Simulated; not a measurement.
**Property card for Cu3PdN**

Theory: DFT PBE, scalar-relativistic, plane waves, PAW.

Plane waves to 420 eV, a k mesh through Γ of 10×10×10 on the computed 5-atom cell and Gaussian smearing (0.10 eV); no spin polarisation.

The structure is relaxed at this level of theory with its symmetry kept. Whether it is the stable form of this composition wasn't checked.

```xyz
5
Lattice="3.8848 0.0000 0.0000 0.0000 3.8848 0.0000 0.0000 0.0000 3.8848" Properties=species:S:1:pos:R:3 pbc="T T T"
Cu    1.9424    0.0000    0.0000
Cu    0.0000    1.9424    0.0000
Cu    0.0000    0.0000    1.9424
Pd    1.9424    1.9424    1.9424
N     0.0000    0.0000    0.0000
```

- Space group: Pm-3m (No. 221)
- Volume per atom: 11.73 Å³
- Formation energy from the elements' standard states (uncorrected): +0.122 eV/atom
- Kohn–Sham band gap: none (metal)
- Density of states at the Fermi level: 0.10 states/eV per cell (so small that it hangs on the mesh: a semimetal, or crossings between mesh points)
- Bulk modulus: 161 GPa
- Its pressure derivative: 5.1
- Bader charges (e): Cu (3 in the cell) 0.52, Pd (1 in the cell) -0.36, N (1 in the cell) -1.20

A ferromagnetic start lost its moments in a first run, so spin was left out; other magnetic orders weren't tried.

Cost: 9 runs of about 2.9 core-minutes in all, on Arm Neoverse V1 (shared hosts).